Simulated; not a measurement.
# One structure, 3 elements: CaSi, SrSi, BaSi

Plane-wave DFT with scalar-relativistic PAW potentials, cutoff 420 eV, Γ-centred meshes chosen by cell and gap, Gaussian smearing with energies taken to zero width. Every cell was relaxed (cell and atoms) in a run of its own, within the symmetry of its start. Functional: PBE.

All members share space group Cmcm and the same sites; only the element on one set of sites changes (Ca, Sr, Ba). Members needn't be the stable form of their composition. Energies over the elements, where given, are against the elements' standard states in the same functional (H₂, N₂, O₂ and halogens uncorrected, Hg as a solid). The first member:

Space group Cmcm (No. 63). a = 4.535 Å, b = 10.765 Å, c = 3.895 Å, α = 90.00°, β = 90.00°, γ = 90.00°
```
atom site symmetry x y z
  Ca    4c m2m  0.0000  0.3607  0.7500
  Si    4c m2m  0.0000  0.0691  0.7500
```

```tsv
compound	V (Å³/atom)	a (Å)	b (Å)	c (Å)	energy over elements (eV/atom)
CaSi	23.77	4.535	10.765	3.895	-0.544
BaSi	31.55	5.032	12.118	4.139	-0.450
```

Task: Predict the member with Sr.

Result: V (Å³/atom) 27.73, a (Å) 4.817, b (Å) 11.379, c (Å) 4.047, energy over elements (eV/atom) -0.472. Interpolating linearly in period between Ca and Ba would give 27.66 Å³/atom (0.2 % too small), with -0.497 eV/atom over the elements. Over the whole series the volume grows at each step down the group; all are metallic on the mesh; binding against the elements weakens.

Spin-orbit coupling is left out, which matters for the bands of heavy elements.

Run times: 7 timed runs behind this needed 1.4 s to 3.2 min of wall time each (median 4 s), on one thread of various Arm Neoverse and Intel Xeon processors (where recorded). Launch command of the longest: `dft run input.yaml --threads 1 --pin off --max-ram 2560MiB --backend cpu --events-out ev --progress --plain --runs-dir out`. Some hosts were shared with other jobs. The program was a development build.
